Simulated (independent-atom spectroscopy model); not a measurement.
Calculated thin-foil intensities (RBEB ionisation, xraylib yields and rates) for an ideal detector. Only a fixed set of main lines is modelled (Kα, Kβ; from Sc Lℓ, Lη, Lα, Lβ1-4,6,15, Lγ1-3; from Gd Mα and Mβ, which are rough), and Siegbahn partners within 80 eV are merged at their weighted mean. Lines under 0.5 % are left out. Conditions: 200 keV beam, spectrum up to 40 keV.

Problem. Which composition gives this spectrum?

| energy (keV) | relative intensity |
| --- | --- |
| 0.446 | 4.8 |
| 0.454 | 1.6 |
| 0.511 | 19.0 |
| 0.518 | 6.6 |
| 0.525 | 100.0 |
| 0.590 | 1.7 |
| 0.811 | 4.5 |
| 0.831 | 1.1 |
| 0.929 | 72.8 |
| 0.949 | 18.7 |
| 1.022 | 3.7 |
| 4.950 | 50.5 |
| 5.427 | 6.7 |
| 8.041 | 69.5 |
| 8.905 | 9.3 |

In this model the signal per atom, relative to the largest, is 1.00 for the peak at 4.950, 0.495 for the peak at 0.525, 0.960 for the peak at 0.929.

A. V₆Cu₂O₁₅
B. V₂Cu₂O₇
C. VCuO₂
D. V₂Cu₃O₈

Solution. D. Assignments: 0.446 V Lℓ, 0.454 V Lη, 0.511 V Lα1,2, 0.518 V Lβ1, 0.525 O Kα1,2, 0.590 V Lβ3,4, 0.811 Cu Lℓ, 0.831 Cu Lη, 0.929 Cu Lα1,2, 0.949 Cu Lβ1, 1.022 Cu Lβ3,4, 4.950 V Kα1,2, 5.427 V Kβ1,3, 8.041 Cu Kα1,2, 8.905 Cu Kβ1,3. Intensity over signal per atom gives V 50.5/1.00 ≈ 51, O 100.0/0.495 ≈ 200, Cu 72.8/0.960 ≈ 76, in the ratio 2 : 8 : 3.
